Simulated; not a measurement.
# Gradients around a point defect in AlH3 with an Al vacancy

Defect: an Al vacancy, cell charge -3, 47 atoms; a supercell of AlH3 (space group Pnnm) built from a structure deposited in the COD, with all atoms left at the host's positions.

Space group Cm (No. 8); a = 10.7612, b = 11.5502, c = 9.1134 Å, β = 126.19°.

| site | Wyckoff | site symmetry | x | y | z |
| --- | --- | --- | --- | --- | --- |
| Al1 | 4b | 1 | 0.0000 | 0.7500 | 0.0000 |
| Al3 | 2a | m | 0.5000 | 0.0000 | 0.5000 |
| Al4 | 2a | m | 0.5000 | 0.5000 | 0.5000 |
| Al5 | 2a | m | 0.5639 | 0.5000 | 0.9151 |
| Al6 | 2a | m | 0.9361 | 0.5000 | 0.0849 |
| Al7 | 2a | m | 0.4361 | 0.5000 | 0.0849 |
| Al8 | 4b | 1 | 0.6487 | 0.7500 | 0.5849 |
| Al10 | 4b | 1 | 0.3513 | 0.7500 | 0.4151 |
| H12 | 4b | 1 | 0.7500 | 0.7500 | 0.5000 |
| H14 | 2a | m | 0.2500 | 0.5000 | 0.0000 |
| H15 | 2a | m | 0.7500 | 0.5000 | 0.0000 |
| H16 | 4b | 1 | 0.0800 | 0.3456 | 0.9223 |
| H17 | 4b | 1 | 0.5800 | 0.3456 | 0.9223 |
| H18 | 4b | 1 | 0.9200 | 0.3456 | 0.0777 |
| H19 | 4b | 1 | 0.4200 | 0.3456 | 0.0777 |
| H20 | 4b | 1 | 0.6578 | 0.9044 | 0.5777 |
| H21 | 4b | 1 | 0.6578 | 0.4044 | 0.5777 |
| H22 | 4b | 1 | 0.3422 | 0.9044 | 0.4223 |
| H23 | 4b | 1 | 0.3423 | 0.4044 | 0.4223 |
| H32 | 2a | m | 0.3881 | 0.5000 | 0.8698 |
| H33 | 2a | m | 0.8881 | 0.5000 | 0.8698 |
| H34 | 2a | m | 0.6119 | 0.5000 | 0.1302 |
| H35 | 2a | m | 0.1119 | 0.5000 | 0.1302 |
| H36 | 4b | 1 | 0.5183 | 0.7500 | 0.6302 |
| H38 | 4b | 1 | 0.4817 | 0.7500 | 0.3698 |
| H40 | 2a | m | 0.0488 | 0.5000 | 0.7225 |
| H41 | 2a | m | 0.5488 | 0.5000 | 0.7225 |
| H42 | 2a | m | 0.9512 | 0.5000 | 0.2775 |
| H43 | 2a | m | 0.4513 | 0.5000 | 0.2775 |
| H44 | 4b | 1 | 0.8262 | 0.7500 | 0.7775 |
| H46 | 4b | 1 | 0.1737 | 0.7500 | 0.2225 |

One atom of each set is listed; the run and its k-mesh use a cell of 47 atoms with edges of 9.35, 7.89, 9.11 Å.

The vacancy sits at fractional position (0.0639, 0.5000, 0.9151).

The numbers come from a DFT calculation (PBE, plane waves and PAW, scalar-relativistic, 420 eV cutoff, Γ-centred 3×3×3 k-points, Fermi–Dirac smearing 0.01 eV, cell charge -3).

C_Q = eQV_zz/h, which is 24.18 MHz for Q = 1 b and V_zz = 10²¹ V/m²; η = (V_xx − V_yy)/V_zz.

Moments used: Q(2H) = 2.858 mb; Q(27Al) = 146.6 mb.

The last gradient column comes from a run on the pure host: its own cell of 24 atoms at the same lattice, PBE, 5×4×5 k-points, atoms as given. Small differences can come from the two k-meshes. The host run has forces up to 0.8 eV/Å, so its positions are off equilibrium and its gradients hang on them.

(1) List the sites by distance from the defect with their parameters.

## Answers

(1) The run is not spin-polarised.

```json
{"site": "H40", "atoms alike": "1", "distance (Å)": "1.66", "to the next image (Å)": "7.45", "V_zz (10²¹ V/m²)": "0.41", "η": "0.01", "C_Q (MHz)": "0.029", "V_zz (η) in the pure host": "1.51 (0.01)"}
{"site": "H14", "atoms alike": "1", "distance (Å)": "1.67", "to the next image (Å)": "6.96", "V_zz (10²¹ V/m²)": "0.68", "η": "0.01", "C_Q (MHz)": "0.047", "V_zz (η) in the pure host": "1.77 (0.00)"}
{"site": "H33", "atoms alike": "1", "distance (Å)": "1.68", "to the next image (Å)": "6.88", "V_zz (10²¹ V/m²)": "0.68", "η": "0.10", "C_Q (MHz)": "0.047", "V_zz (η) in the pure host": "-0.74 (0.90)"}
{"site": "H35", "atoms alike": "1", "distance (Å)": "1.71", "to the next image (Å)": "7.47", "V_zz (10²¹ V/m²)": "0.74", "η": "0.14", "C_Q (MHz)": "0.051", "V_zz (η) in the pure host": "-0.74 (0.90)"}
{"site": "H16", "atoms alike": "2", "distance (Å)": "1.79", "to the next image (Å)": "6.59", "V_zz (10²¹ V/m²)": "0.42", "η": "0.02", "C_Q (MHz)": "0.029", "V_zz (η) in the pure host": "0.84 (0.33)"}
{"site": "Al6", "atoms alike": "1", "distance (Å)": "2.61", "to the next image (Å)": "6.67", "V_zz (10²¹ V/m²)": "3.56", "η": "0.18", "C_Q (MHz)": "12.6", "V_zz (η) in the pure host": "-1.67 (0.75)"}
{"site": "Al7", "atoms alike": "1", "distance (Å)": "3.34", "to the next image (Å)": "6.34", "V_zz (10²¹ V/m²)": "-4.24", "η": "0.28", "C_Q (MHz)": "-15.0", "V_zz (η) in the pure host": "-1.67 (0.75)"}
{"site": "Al3", "atoms alike": "1", "distance (Å)": "3.42", "to the next image (Å)": "5.76", "V_zz (10²¹ V/m²)": "-3.33", "η": "0.24", "C_Q (MHz)": "-11.8", "V_zz (η) in the pure host": "-0.68 (0.65)"}
{"site": "H34", "atoms alike": "1", "distance (Å)": "5.00", "to the next image (Å)": "5.81", "V_zz (10²¹ V/m²)": "-0.73", "η": "0.85", "C_Q (MHz)": "-0.050", "V_zz (η) in the pure host": "-0.74 (0.90)"}
{"site": "Al5", "atoms alike": "1", "distance (Å)": "5.38", "to the next image (Å)": "5.38", "V_zz (10²¹ V/m²)": "-1.73", "η": "0.37", "C_Q (MHz)": "-6.15", "V_zz (η) in the pure host": "-1.67 (0.75)"}
```

The nearest sites are listed, then the nearest (where missing) and the farthest of each element, and those where the tensor moves most: 10 of 31 sites, with |V_zz| up to 3.25 on the others.

Against the pure host, among the host's own atoms, the gradient tensor moves most on Al3 at 3.42 Å, by 3.88 along its most changed direction (V_zz from -0.68 to -3.33, now along another axis); on Al5, the farthest listed (5.38 Å), it moves by 1.34. On H33, H35, Al6 and Al3 the largest value lies along another axis than in the host, so the two V_zz can't be compared directly.

The defect repeats with the cell of 47 atoms, so it feels its images. Al5 lies about as near to a second image as to the first, so V_zz and η there (zeros too) aren't those beside a lone defect. A uniform background compensates the cell's charge. The neighbours have not yet relaxed around the defect (largest force 2.8 eV/Å), and relaxing can change the values around it severalfold.

The run took 43 s of wall time (43 s of CPU time) and 0.88 GiB at its peak, on 1 thread of Intel Xeon Platinum 8488C (Sapphire Rapids) (x86_64; 48 cores open to the job, memory cap 2.5 GiB, no GPU), a shared host with a load of 0.4 a core.
